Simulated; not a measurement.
Crystal: ZrOs.

```
Os Zr
1.0
     3.26300    0.00000    0.00000
     0.00000    3.26300    0.00000
     0.00000    0.00000    3.26300
Os Zr
1 1
Direct
  0.00000 0.00000 0.00000
  0.50000 0.50000 0.50000
```

| Item | Value |
| --- | --- |
| Program | unnamed code |
| Task | relaxation of cell and atoms |
| Functional | PBEsol |
| Potentials or basis | built-in PAW |
| Cutoff | 420 eV (not typed: the program's choice for these potentials) |
| k mesh | 8 × 8 × 8 |
| Occupations | fermi-dirac, width 0.05 eV |
| Spin | no spin polarisation |

At the start: volume 17.37 Å³/atom.

Problem. How do energy, volume and symmetry change on relaxing?

Solution. It ends after 4 steps and the volume is 17.09 Å³/atom (-1.6 %); space group Pm-3m (No. 221, to 0.05 Å).

The path:
| step | energy change (eV) | largest force (eV/Å) | volume (Å³) |
| --- | --- | --- | --- |
| 1 | 0.0000 | 0.0000 | 34.74 |
| 2 | -0.0063 | 0.0000 | 34.22 |
| 3 | -0.0063 | 0.0000 | 34.18 |
| 4 | -0.0062 | 0.0000 | 34.18 |

Final structure:
```
CELL_PARAMETERS angstrom
3.24533 0.00000 0.00000
0.00000 3.24533 0.00000
0.00000 0.00000 3.24533
ATOMIC_POSITIONS crystal
Os 0.00000 0.00000 0.00000
Zr 0.50000 0.50000 0.50000
```

Caveat: the plane-wave basis is chosen anew once the cell has moved, so the energies of steps on either side of that aren't comparable; the PAW data sets come from PBE, with cores solved anew for the run's functional, which leaves a small shift of forces and pressure.

Run time: the PBEsol cell relaxation behind this (2 atoms in its input) took 3.5 s on 2 threads of Arm Neoverse V2, with a peak memory of 0.32 GiB. Command: `dft run input.yaml --threads 2 --pin off --max-ram 5632MiB --backend cpu --events-out ev --progress --plain --runs-dir out`. The host was shared with other jobs. The program was a development build.
